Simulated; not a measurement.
TbMg3: equation of state with PBE

TbMg3:

```
Tb Mg
1.0
     0.00000    3.64800    3.64800
     3.64800    0.00000    3.64800
     3.64800    3.64800    0.00000
Tb Mg
1 3
Direct
  0.00000 0.00000 0.00000
  0.75000 0.75000 0.75000
  0.25000 0.25000 0.25000
  0.50000 0.50000 0.50000
```

```yaml
Program: an electronic-structure code
Task: equation of state
Functional: PBE
Potentials_or_basis: built-in PAW
Cutoff: 420 eV
Density_cutoff: 1680 eV
k_mesh: 6 × 6 × 6
Occupations: fermi-dirac, width 0.05 eV
Spin: collinear spin, ferromagnetic start
Starting_moments: "[6.0, 0.0, 0.0, 0.0] μB"
```

```yaml
Equilibrium_volume: 24.97 Å³/atom
Bulk_modulus: 36 GPa
Pressure_derivative_of_the_bulk_modulus: 3.8
```

Energy against volume, from the lowest point:
```tsv
volume (Å³/atom)	energy (meV/atom)
22.817	23.81
23.303	13.73
23.788	6.58
24.274	2.08
24.759	0.00
25.245	0.12
25.730	2.23
```

All runs of the series together: 68 s on 2 threads of Arm Neoverse V1, with other jobs on the host.

Caveat: without U or exact exchange the f levels are misplaced, which can close gaps and shift moments and volumes. PBE usually gives volumes a little too large and moduli too small.
